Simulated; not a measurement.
Wanted: the native input for a run.

```
Task                                : band structure
Functional                          : PBEsol
Potentials or basis                 : built-in PAW
Cutoff                              : 420 eV (not typed: the program's choice for these potentials)
k mesh                              : 8 × 8 × 8
Occupations                         : fermi-dirac, width 0.05 eV
Spin                                : no spin polarisation
Path                                : [["G", "L", "B1"], ["B", "Z", "G", "X"], ["Q", "F", "P1", "Z"], ["L", "P"]]
Points for each segment of the path : 14
```

Ga2AsP:

```
CELL_PARAMETERS angstrom
1.96511 1.13456 6.41726
-1.96511 1.13456 6.41726
0.00000 -2.26911 6.41726
ATOMIC_POSITIONS crystal
As 0.87507 0.87507 0.87507
Ga 0.49751 0.49751 0.49751
Ga 0.00244 0.00244 0.00244
P 0.37498 0.37498 0.37498
```

The cell comes from a database or a generator and needn't be the stable form of this composition.

The input as run:

input.yaml

```yaml
crystal:
  lattice:
    - [1.965109438, 1.134556463, 6.4172648725]
    - [-1.965109438, 1.134556463, 6.4172648725]
    - [0.0, -2.269112926, 6.4172648725]
  atoms:
    - { symbol: As, position: [0.87506653, 0.87506653, 0.87506653] }
    - { symbol: Ga, position: [0.49750896, 0.49750896, 0.49750896] }
    - { symbol: Ga, position: [0.0024443, 0.0024443, 0.0024443] }
    - { symbol: P, position: [0.37498022, 0.37498022, 0.37498022] }
hamiltonian:
  xc: pbesol
  pseudopotentials: { kind: paw }
kpoints:
  mp_grid: { grid: [8, 8, 8] }
  band_path:
    path:
      - [[0.0, 0.0, 0.0], [0.5, 0.0, 0.0], [0.5, 0.1875049068, -0.1875049068]]
      - [[0.8124950932, 0.5, 0.1875049068], [0.5, 0.5, 0.5], [0.0, 0.0, 0.0], [0.3437524534, 0.0, -0.3437524534]]
      - [[0.6562475466, 0.3437524534, 0.0], [0.5, 0.5, 0.0], [0.6562475466, 0.6562475466, 0.1875049068], [0.5, 0.5, 0.5]]
      - [[0.5, 0.0, 0.0], [0.8124950932, 0.3437524534, 0.3437524534]]
    npoints: 14
scf:
  occupations: { method: fermi_dirac, width: 0.05 }
  n_extra_bands: 10
output:
  forces: true
  stress: true
  eigenvalues: true
  fatbands: true
```

Potentials or basis: built-in PAW.

Command:

```sh
$ dft run input.yaml --threads 2 --pin off --max-ram 5632MiB --backend cpu --events-out ev --progress --plain --runs-dir out
```

Results of the run:

```yaml
Pressure: -0.4 GPa
Largest_force: 0.023 eV/Å
Band_gap_on_the_k_mesh: 0.93 eV, direct
Band_gap_along_the_path: 0.93 eV, direct
```

Caveat: the PAW data sets come from PBE, with cores solved anew for the run's functional, which leaves a small shift of forces and pressure.

It took 11 s on 2 threads of AMD EPYC 9R45 96-Core Processor (Zen 5), on a shared host, peak memory 0.56 GiB.
